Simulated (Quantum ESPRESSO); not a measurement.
MnNi3:

```
CELL_PARAMETERS angstrom
3.59300 0.00000 0.00000
0.00000 3.59300 0.00000
0.00000 0.00000 3.59300
ATOMIC_POSITIONS crystal
Ni 0.50000 0.50000 0.00000
Ni 0.50000 0.00000 0.50000
Ni 0.00000 0.50000 0.50000
Mn 0.00000 0.00000 0.00000
```

* Program: Quantum ESPRESSO 7.5
* Task: relaxation of cell and atoms
* Functional: PBEsol
* Dispersion: D4
* Potentials or basis: GBRV 1.5 PBEsol
* Cutoff: 612 eV
* Density cutoff: 4898 eV
* k mesh: 3 × 3 × 3
* Occupations: fermi-dirac, width 0.05 eV
* Spin: collinear spin, ferromagnetic start
* Starting moments: [1.0, 1.0, 1.0, 4.0] μB

At the start: pressure -17.5 GPa; volume 11.60 Å³/atom.

Task: How do energy, volume and symmetry change on relaxing?

Result: Over 5 steps the energy falls by 63.5 meV/atom and the volume is 10.51 Å³/atom (-9.4 %); space group Pm-3m (No. 221, to 0.05 Å); moment 4.45 μB per cell.

The path:
| step | energy change (eV) | largest force (eV/Å) | pressure (GPa) | volume (Å³) |
| --- | --- | --- | --- | --- |
| 1 | 0.0000 | 0.0000 | -17.53 | 46.38 |
| 2 | -0.0637 | 0.0000 | -15.64 | 45.76 |
| 3 | -0.2460 | 0.0000 | 3.58 | 41.41 |
| 4 | -0.2542 | 0.0000 | -0.51 | 42.13 |
| 5 | -0.2541 | 0.0000 | -0.02 | 42.04 |

Final structure:
```xyz
4
Lattice="3.4771 0.0000 0.0000 0.0000 3.4771 0.0000 0.0000 0.0000 3.4771" Properties=species:S:1:pos:R:3 pbc="T T T"
Ni    1.7385    1.7385    0.0000
Ni    1.7385    0.0000    1.7385
Ni    0.0000    1.7385    1.7385
Mn    0.0000    0.0000    0.0000
```

Caveat: the k mesh is coarse (spacing up to 0.58 Å⁻¹), so the values aren't converged; pairwise dispersion overbinds metals, which lowers pressure and volume.

Time and hardware: the PBEsol+D4 cell relaxation behind this (4 atoms in its input) took 1.7 min of wall time on 2 MPI ranks of Arm Neoverse V1. The host was shared with other jobs, which can slow a run.
